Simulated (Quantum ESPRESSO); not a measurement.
# InRh (Pm-3m) in Quantum ESPRESSO: a series of runs

The runs below take InRh through single point, equation of state, with PBEsol.

All numbers are computed with Quantum ESPRESSO 7.5; they aren't measurements. Logs are shortened: lines on timing, memory, paths and dates and some standing lists are left out, and cuts for length are marked.

## Step 1: The crystal as given

It takes space group Pm-3m (No. 221, cubic). The conventional cell has a = 3.196 Å, b = 3.196 Å, c = 3.196 Å, α = 90.00°, β = 90.00°, γ = 90.00°. In (site symmetry m-3m) is surrounded by 8 Rh at 2.77 Å. Around Rh (site symmetry m-3m) lie 8 In at 2.77 Å.

## Step 2: Single point, PBEsol, 15.34 Å³/atom

pw.in reads:

```
&CONTROL
  calculation = 'scf'
  prefix = 'pwscf'
  outdir = './tmp'
  pseudo_dir = './pseudo'
  tstress = .true.
  disk_io = 'nowf'
/
&SYSTEM
  ibrav = 0
  nat = 2
  ntyp = 2
  ecutwfc = 56
  ecutrho = 448
  nbnd = 21
  occupations = 'smearing'
  smearing = 'fd'
  degauss = 0.00367493
/
&ELECTRONS
  conv_thr = 4d-10
  electron_maxstep = 120
  mixing_beta = 0.5
/
ATOMIC_SPECIES
In   114.8180 in_pbesol_v1.4.uspp.F.UPF
Rh   102.9055 rh_pbesol_v1.4.uspp.F.UPF
CELL_PARAMETERS angstrom
   3.1307572035    0.0000000000    0.0000000000
   0.0000000000    3.1307572035    0.0000000000
   0.0000000000    0.0000000000    3.1307572035
ATOMIC_POSITIONS crystal
In     0.5000000000    0.5000000000    0.5000000000
Rh     0.0000000000    0.0000000000    0.0000000000
K_POINTS automatic
8 8 8 0 0 0
```

Potentials or basis: GBRV 1.5 PBEsol.

On the command line:

```bash
OMP_NUM_THREADS=1 mpirun -n 2 pw.x -nk 2 -in pw.in > pw.out
```

pw.out:

```text
This program is part of the open-source Quantum ESPRESSO suite
     for quantum simulation of materials; please cite
         "P. Giannozzi et al., J. Phys.:Condens. Matter 21 395502 (2009);
         "P. Giannozzi et al., J. Phys.:Condens. Matter 29 465901 (2017);
         "P. Giannozzi et al., J. Chem. Phys. 152 154105 (2020);
     in publications or presentations arising from this work. More details at

     Message from routine setup:
     using ibrav=0 with symmetry is DISCOURAGED, use correct ibrav instead

     K-points division:     npool     =       2
     Subspace diagonalization in iterative solution of the eigenvalue problem:
     a serial algorithm will be used

     G-vector sticks info
     --------------------
     sticks:   dense  smooth     PW     G-vecs:    dense   smooth      PW
     Sum        1245     621    193                33131    11753    2103

     Using Slab Decomposition

     bravais-lattice index     =            0
     lattice parameter (alat)  =       5.9163  a.u.
     unit-cell volume          =     207.0832 (a.u.)^3
     number of atoms/cell      =            2
     number of atomic types    =            2
     number of electrons       =        28.00
     number of Kohn-Sham states=           21
     kinetic-energy cutoff     =      56.0000  Ry
     charge density cutoff     =     448.0000  Ry
     scf convergence threshold =      4.0E-10
     mixing beta               =       0.5000
     number of iterations used =            8  plain     mixing
     Exchange-correlation= SLA  PW   PSX  PSC
                           (   1   4  10   8   0   0   0)

     celldm(1)=   5.916274  celldm(2)=   0.000000  celldm(3)=   0.000000
     celldm(4)=   0.000000  celldm(5)=   0.000000  celldm(6)=   0.000000

     crystal axes: (cart. coord. in units of alat)
               a(1) = (   1.000000   0.000000   0.000000 )
               a(2) = (   0.000000   1.000000   0.000000 )
               a(3) = (   0.000000   0.000000   1.000000 )

     reciprocal axes: (cart. coord. in units 2 pi/alat)
               b(1) = (  1.000000  0.000000  0.000000 )
               b(2) = (  0.000000  1.000000  0.000000 )
               b(3) = (  0.000000  0.000000  1.000000 )

     PseudoPot. # 1 for In read from file:
     in_pbesol_v1.4.uspp.F.UPF
     Pseudo is Ultrasoft + core correction, Zval = 13.0
     Generated by new atomic code, or converted to UPF format
     Using radial grid of  889 points,  6 beta functions with:
                l(1) =   0
                l(2) =   0
                l(3) =   1
                l(4) =   1
                l(5) =   2
                l(6) =   2
     Q(r) pseudized with  6 coefficients,  rinner =    1.400   1.400   1.400
                                                       1.400   1.400

     PseudoPot. # 2 for Rh read from file:
     rh_pbesol_v1.4.uspp.F.UPF
     Pseudo is Ultrasoft + core correction, Zval = 15.0
     Generated by new atomic code, or converted to UPF format
     Using radial grid of  969 points,  7 beta functions with:
                l(1) =   0
                l(2) =   0
                l(3) =   1
                l(4) =   1
                l(5) =   2
                l(6) =   2
                l(7) =   2
     Q(r) pseudized with  8 coefficients,  rinner =    1.200   1.200   1.200
                                                       1.200   1.200

     atomic species   valence    mass     pseudopotential
     In               13.00   114.81800     In( 1.00)
     Rh               15.00   102.90550     Rh( 1.00)

     48 Sym. Ops., with inversion, found

   Cartesian axes

     site n.     atom                  positions (alat units)
         1        In     tau(   1) = (   0.5000000   0.5000000   0.5000000  )
         2        Rh     tau(   2) = (   0.0000000   0.0000000   0.0000000  )

     number of k points=    35  Fermi-Dirac smearing, width (Ry)=  0.0037
                       cart. coord. in units 2pi/alat
        k(    1) = (   0.0000000   0.0000000   0.0000000), wk =   0.0039062
        k(    2) = (   0.0000000   0.0000000   0.1250000), wk =   0.0234375
        k(    3) = (   0.0000000   0.0000000   0.2500000), wk =   0.0234375
        k(    4) = (   0.0000000   0.0000000   0.3750000), wk =   0.0234375
        k(    5) = (   0.0000000   0.0000000  -0.5000000), wk =   0.0117188
        k(    6) = (   0.0000000   0.1250000   0.1250000), wk =   0.0468750
[... 27 lines left out ...]
        k(   34) = (   0.3750000  -0.5000000  -0.5000000), wk =   0.0234375
        k(   35) = (  -0.5000000  -0.5000000  -0.5000000), wk =   0.0039062

     Dense  grid:    33131 G-vectors     FFT dimensions: (  40,  40,  40)

     Smooth grid:    11753 G-vectors     FFT dimensions: (  30,  30,  30)

     Initial potential from superposition of free atoms

     starting charge      25.9999, renormalised to      28.0000

     negative rho (up, down):  5.457E-02 0.000E+00
     Starting wfcs are   21 randomized atomic wfcs

     Self-consistent Calculation

     iteration #  1     ecut=    56.00 Ry     beta= 0.50
     Davidson diagonalization with overlap
     ethr =  1.00E-02,  avg # of iterations =  4.4

     negative rho (up, down):  5.525E-02 0.000E+00

     total energy              =    -303.38686620 Ry
     estimated scf accuracy    <       3.21950361 Ry

     iteration #  2     ecut=    56.00 Ry     beta= 0.50
     Davidson diagonalization with overlap
     ethr =  1.00E-02,  avg # of iterations =  2.0

     negative rho (up, down):  5.260E-02 0.000E+00

     total energy              =    -304.06423162 Ry
     estimated scf accuracy    <       1.40701631 Ry
[... 55 lines left out ...]
     iteration #  9     ecut=    56.00 Ry     beta= 0.50
     Davidson diagonalization with overlap
     ethr =  2.68E-10,  avg # of iterations =  2.8

     negative rho (up, down):  5.140E-02 0.000E+00

     total energy              =    -304.41134577 Ry
     estimated scf accuracy    <          6.1E-09 Ry

     iteration # 10     ecut=    56.00 Ry     beta= 0.50
     Davidson diagonalization with overlap
     ethr =  2.18E-11,  avg # of iterations =  2.5

     negative rho (up, down):  5.140E-02 0.000E+00

     End of self-consistent calculation

          k = 0.0000 0.0000 0.0000 (  1419 PWs)   bands (ev):

   -27.1317 -27.1317 -27.1317   3.9273   3.9273   4.5358   4.5358   4.5358
     8.0302  15.3853  15.3853  17.7651  17.7651  17.7651  23.7584  23.7584
    23.7584  30.8649  31.3900  31.3900  34.0341

          k = 0.0000 0.0000 0.1250 (  1438 PWs)   bands (ev):

   -27.1447 -27.1308 -27.1308   3.9427   4.0024   4.5151   4.5151   4.5438
     8.3140  15.3726  15.4181  17.4539  17.4539  17.7404  22.3882  24.4174
    24.4174  31.0267  31.0830  32.9464  34.0810

          k = 0.0000 0.0000 0.2500 (  1446 PWs)   bands (ev):

   -27.1759 -27.1285 -27.1285   3.9802   4.1831   4.4655   4.4655   4.5636
     9.1567  15.2356  15.3409  16.8470  16.8470  17.6810  20.3009  26.0665
    26.0665  30.4127  30.8735  33.9445  35.0241
[... 55 lines left out ...]
          k = 0.0000 0.3750 0.3750 (  1472 PWs)   bands (ev):

   -27.1987 -27.1975 -27.1199   4.1002   4.1747   4.3473   4.3783   4.6962
    12.0373  14.8707  16.1553  16.4034  16.9563  17.2403  19.3052  22.5953
    25.1913  29.4855  30.8976  31.5691  34.0541

          k = 0.0000 0.3750-0.5000 (  1474 PWs)   bands (ev):

   -27.2104 -27.1966 -27.1188   4.0512   4.1846   4.3265   4.3534   4.7699
    12.3970  15.0106  16.3396  16.4775  17.0168  17.2260  18.8185  23.0412
    23.8261  29.7118  30.7392  31.2980  33.9611

          k = 0.0000-0.5000-0.5000 (  1492 PWs)   bands (ev):

   -27.2088 -27.2088 -27.1177   3.9973   4.1933   4.3144   4.3144   4.8441
    12.4964  15.8288  16.4827  16.4827  17.1681  17.1681  18.5240  22.4084
    23.0322  29.5548  30.8260  30.8260  33.9268

          k = 0.1250 0.1250 0.1250 (  1457 PWs)   bands (ev):

   -27.1437 -27.1421 -27.1421   4.0616   4.0616   4.4819   4.4819   4.5080
     8.8704  15.4740  15.4740  16.9044  17.3247  17.3247  23.4394  23.4394
    23.5159  32.2056  32.2056  33.5668  34.3179

          k = 0.1250 0.1250 0.2500 (  1465 PWs)   bands (ev):

   -27.1734 -27.1403 -27.1398   4.0908   4.2458   4.4099   4.4292   4.5028
     9.6756  15.3710  15.5103  16.6236  16.6764  17.3738  21.1408  24.5183
    24.8631  31.3878  32.3592  33.4854  34.0841

          k = 0.1250 0.1250 0.3750 (  1458 PWs)   bands (ev):
[... 29 lines left out ...]
          k = 0.1250 0.3750 0.3750 (  1473 PWs)   bands (ev):

   -27.1975 -27.1965 -27.1322   4.1136   4.2644   4.3235   4.3455   4.6983
    12.1492  14.9023  15.6516  16.3223  17.4518  17.4759  19.8543  22.4864
    25.2884  27.4427  30.8817  31.1853  33.5552

          k = 0.1250 0.3750-0.5000 (  1466 PWs)   bands (ev):

   -27.2092 -27.1955 -27.1312   4.0686   4.2759   4.3007   4.3276   4.7721
    12.5157  14.9318  15.5862  16.2999  17.5813  18.1389  19.0755  22.8547
    23.9476  27.9776  30.1054  30.9795  33.6792

          k = 0.1250-0.5000-0.5000 (  1468 PWs)   bands (ev):

   -27.2077 -27.2077 -27.1300   4.0218   4.2872   4.2912   4.2912   4.8461
    12.6328  15.5375  15.5375  16.1333  18.3856  18.3856  18.5340  22.1502
    23.0357  28.3157  30.2252  30.2252  33.2724

          k = 0.2500 0.2500 0.2500 (  1457 PWs)   bands (ev):

   -27.1687 -27.1669 -27.1669   4.3082   4.3422   4.3422   4.3822   4.3822
    10.9963  15.5108  15.5108  16.7387  16.7387  16.7436  22.9520  22.9520
    23.0100  30.1106  30.5726  30.5726  33.9585

          k = 0.2500 0.2500 0.3750 (  1467 PWs)   bands (ev):

   -27.1974 -27.1648 -27.1645   4.2069   4.2880   4.3398   4.3936   4.5778
    11.8893  14.8995  15.2394  16.6011  17.1118  17.6296  20.8279  23.4926
    24.5966  27.6980  28.5897  31.1149  33.9603

          k = 0.2500 0.2500-0.5000 (  1472 PWs)   bands (ev):

   -27.2097 -27.1635 -27.1634   4.1628   4.2654   4.3408   4.3988   4.6596
    12.5426  14.2851  15.1139  16.5845  17.2742  18.6328  19.5101  23.9244
    25.9322  26.5069  27.1453  31.5141  33.9636

          k = 0.2500 0.3750 0.3750 (  1475 PWs)   bands (ev):

   -27.1946 -27.1940 -27.1620   4.1424   4.2666   4.2694   4.4843   4.7033
    12.4801  14.7409  14.9243  16.8700  17.6867  18.2957  21.2066  22.0867
    24.7179  26.0234  28.8456  29.1988  32.9832

          k = 0.2500 0.3750-0.5000 (  1466 PWs)   bands (ev):

   -27.2065 -27.1930 -27.1609   4.1082   4.2402   4.2661   4.4987   4.7789
    12.8531  14.5501  14.7578  16.9208  17.9400  19.5855  19.8491  22.2324
    24.3612  26.0593  27.7803  29.6769  31.8056

          k = 0.2500-0.5000-0.5000 (  1460 PWs)   bands (ev):

   -27.2052 -27.2052 -27.1598   4.0798   4.2358   4.2358   4.5185   4.8506
    13.0246  14.6230  14.6230  16.9734  18.5582  20.1189  20.1189  21.3400
    23.0805  26.4825  28.6648  28.6648  30.3941

          k = 0.3750 0.3750 0.3750 (  1457 PWs)   bands (ev):

   -27.1917 -27.1915 -27.1915   4.1537   4.2108   4.2108   4.7084   4.7084
    12.9715  14.4165  14.4165  17.8006  17.8006  19.3589  21.3506  22.9646
    22.9646  26.4121  27.1270  27.1270  30.8426

          k = 0.3750 0.3750-0.5000 (  1472 PWs)   bands (ev):

   -27.2038 -27.1905 -27.1904   4.1387   4.1878   4.2059   4.7104   4.8023
    13.3043  14.1837  14.2381  17.8392  18.2074  20.4602  20.9351  21.6952
    24.7133  25.2554  25.8227  27.8263  29.3897

          k = 0.3750-0.5000-0.5000 (  1480 PWs)   bands (ev):

   -27.2027 -27.2027 -27.1894   4.1361   4.1813   4.1813   4.7564   4.8551
    13.5570  14.0468  14.0468  18.0404  18.5825  20.2031  22.0376  22.0376
    23.2767  25.3991  26.6520  26.6520  27.6768

          k =-0.5000-0.5000-0.5000 (  1472 PWs)   bands (ev):

   -27.2016 -27.2016 -27.2016   4.1590   4.1590   4.1590   4.8570   4.8570
    13.8503  13.8503  13.8503  18.5926  18.5926  19.6152  23.5468  23.5468
    23.5468  25.0802  25.0802  25.0802  26.3377

     the Fermi energy is    19.1069 ev

!    total energy              =    -304.41134577 Ry
     estimated scf accuracy    <          8.9E-11 Ry
     smearing contrib. (-TS)   =      -0.00073889 Ry
     internal energy E=F+TS    =    -304.41060688 Ry

     The total energy is F=E-TS. E is the sum of the following terms:
     one-electron contribution =     -45.38779425 Ry
     hartree contribution      =      50.32935815 Ry
     xc contribution           =     -67.53606943 Ry
     ewald contribution        =    -241.81610136 Ry

     convergence has been achieved in  10 iterations

     Computing stress (Cartesian axis) and pressure

     negative rho (up, down):  5.140E-02 0.000E+00
          total   stress  (Ry/bohr**3)                   (kbar)     P=      102.38
   0.00069599   0.00000000   0.00000000          102.38        0.00        0.00
   0.00000000   0.00069599   0.00000000            0.00      102.38        0.00
   0.00000000   0.00000000   0.00069599            0.00        0.00      102.38

=------------------------------------------------------------------------------=
   JOB DONE.
=------------------------------------------------------------------------------=
```

It took 8.7 s on 2 MPI ranks of Intel Xeon 6975P-C (Granite Rapids), shared host; peak memory 0.3 GiB.

What came out:

* Free energy: -4141.7274 eV
* Pressure: 10.2 GPa
* Band gap on the k mesh: none (metal or under the smearing width)

## Step 3: Single point, PBEsol, 15.67 Å³/atom

Changes to pw.in since step 2:

```diff
@@ -28,5 +28,5 @@
 CELL_PARAMETERS angstrom
-   3.1307572035    0.0000000000    0.0000000000
-   0.0000000000    3.1307572035    0.0000000000
-   0.0000000000    0.0000000000    3.1307572035
+   3.1528055158    0.0000000000    0.0000000000
+   0.0000000000    3.1528055158    0.0000000000
+   0.0000000000    0.0000000000    3.1528055158
 ATOMIC_POSITIONS crystal
```

Potentials or basis: GBRV 1.5 PBEsol.

On the command line:

```bash
OMP_NUM_THREADS=1 mpirun -n 2 pw.x -nk 2 -in pw.in > pw.out
```

It took 8.7 s on 2 MPI ranks of Intel Xeon 6975P-C (Granite Rapids), shared host; peak memory 0.3 GiB.

It converged, with:

```yaml
Free_energy: -4141.7606 eV
Pressure: 5.7 GPa
Band_gap_on_the_k_mesh: none (metal or under the smearing width)
```

## Step 4: Single point, PBEsol, 16.00 Å³/atom

Changes to pw.in since step 3:

```diff
@@ -28,5 +28,5 @@
 CELL_PARAMETERS angstrom
-   3.1528055158    0.0000000000    0.0000000000
-   0.0000000000    3.1528055158    0.0000000000
-   0.0000000000    0.0000000000    3.1528055158
+   3.1745496893    0.0000000000    0.0000000000
+   0.0000000000    3.1745496893    0.0000000000
+   0.0000000000    0.0000000000    3.1745496893
 ATOMIC_POSITIONS crystal
```

On the command line:

```bash
OMP_NUM_THREADS=1 mpirun -n 2 pw.x -nk 2 -in pw.in > pw.out
```

Run time: 8.9 s. Hardware: 2 MPI ranks of Intel Xeon 6975P-C (Granite Rapids), shared host; peak memory 0.3 GiB.

It converged, with:

```yaml
Free_energy: -4141.7766 eV
Pressure: 1.7 GPa
Band_gap_on_the_k_mesh: none (metal or under the smearing width)
```

## Step 5: Single point, PBEsol, 16.32 Å³/atom

Changes to pw.in since step 4:

```diff
@@ -28,5 +28,5 @@
 CELL_PARAMETERS angstrom
-   3.1745496893    0.0000000000    0.0000000000
-   0.0000000000    3.1745496893    0.0000000000
-   0.0000000000    0.0000000000    3.1745496893
+   3.1960000000    0.0000000000    0.0000000000
+   0.0000000000    3.1960000000    0.0000000000
+   0.0000000000    0.0000000000    3.1960000000
 ATOMIC_POSITIONS crystal
```

On the command line:

```bash
OMP_NUM_THREADS=1 mpirun -n 2 pw.x -nk 2 -in pw.in > pw.out
```

Wall time 9.7 s (2 MPI ranks of Intel Xeon 6975P-C (Granite Rapids), shared host); peak memory 0.3 GiB.

Results (log left out):

- Free energy: -4141.7771 eV
- Pressure: -1.8 GPa
- Band gap on the k mesh: none (metal or under the smearing width)

## Step 6: Single point, PBEsol, 16.65 Å³/atom

Changes to pw.in since step 5:

```diff
@@ -28,5 +28,5 @@
 CELL_PARAMETERS angstrom
-   3.1960000000    0.0000000000    0.0000000000
-   0.0000000000    3.1960000000    0.0000000000
-   0.0000000000    0.0000000000    3.1960000000
+   3.2171661798    0.0000000000    0.0000000000
+   0.0000000000    3.2171661798    0.0000000000
+   0.0000000000    0.0000000000    3.2171661798
 ATOMIC_POSITIONS crystal
```

Potentials or basis: GBRV 1.5 PBEsol.

On the command line:

```bash
OMP_NUM_THREADS=1 mpirun -n 2 pw.x -nk 2 -in pw.in > pw.out
```

Run time: 9.8 s. Hardware: 2 MPI ranks of Intel Xeon 6975P-C (Granite Rapids), shared host; peak memory 0.32 GiB.

Results (log left out):

| Item | Value |
| --- | --- |
| Free energy | -4141.7641 eV |
| Pressure | -4.9 GPa |
| Band gap on the k mesh | none (metal or under the smearing width) |

## Step 7: Single point, PBEsol, 16.98 Å³/atom

Changes to pw.in since step 6:

```diff
@@ -28,5 +28,5 @@
 CELL_PARAMETERS angstrom
-   3.2171661798    0.0000000000    0.0000000000
-   0.0000000000    3.2171661798    0.0000000000
-   0.0000000000    0.0000000000    3.2171661798
+   3.2380574546    0.0000000000    0.0000000000
+   0.0000000000    3.2380574546    0.0000000000
+   0.0000000000    0.0000000000    3.2380574546
 ATOMIC_POSITIONS crystal
```

On the command line:

```bash
OMP_NUM_THREADS=1 mpirun -n 2 pw.x -nk 2 -in pw.in > pw.out
```

Run time: 9.8 s. Hardware: 2 MPI ranks of Intel Xeon 6975P-C (Granite Rapids), shared host; peak memory 0.32 GiB.

The run converged. Its results:

* Free energy: -4141.7390 eV
* Pressure: -7.7 GPa
* Band gap on the k mesh: none (metal or under the smearing width)

## Step 8: Single point, PBEsol, 17.30 Å³/atom

Changes to pw.in since step 7:

```diff
@@ -28,5 +28,5 @@
 CELL_PARAMETERS angstrom
-   3.2380574546    0.0000000000    0.0000000000
-   0.0000000000    3.2380574546    0.0000000000
-   0.0000000000    0.0000000000    3.2380574546
+   3.2586825805    0.0000000000    0.0000000000
+   0.0000000000    3.2586825805    0.0000000000
+   0.0000000000    0.0000000000    3.2586825805
 ATOMIC_POSITIONS crystal
```

On the command line:

```bash
OMP_NUM_THREADS=1 mpirun -n 2 pw.x -nk 2 -in pw.in > pw.out
```

Wall time 9.9 s (2 MPI ranks of Intel Xeon 6975P-C (Granite Rapids), shared host); peak memory 0.32 GiB.

It converged, with:

```
Free energy            : -4141.7034 eV
Pressure               : -10.1 GPa
Band gap on the k mesh : none (metal or under the smearing width)
```

## Step 9: Equation of state, PBEsol

Potentials or basis: GBRV 1.5 PBEsol.

This step only gathers the single runs of the series.

What came out:

| Quantity | Value |
| --- | --- |
| Equilibrium volume | 16.17 Å³/atom |
| Bulk modulus | 175 GPa |
| Pressure derivative of the bulk modulus | 5.1 |

Energy against volume, from the lowest point:
| volume (Å³/atom) | energy (meV/atom) |
| --- | --- |
| 15.343 | 24.88 |
| 15.670 | 8.24 |
| 15.996 | 0.28 |
| 16.323 | 0.00 |
| 16.649 | 6.52 |
| 16.976 | 19.04 |
| 17.302 | 36.86 |
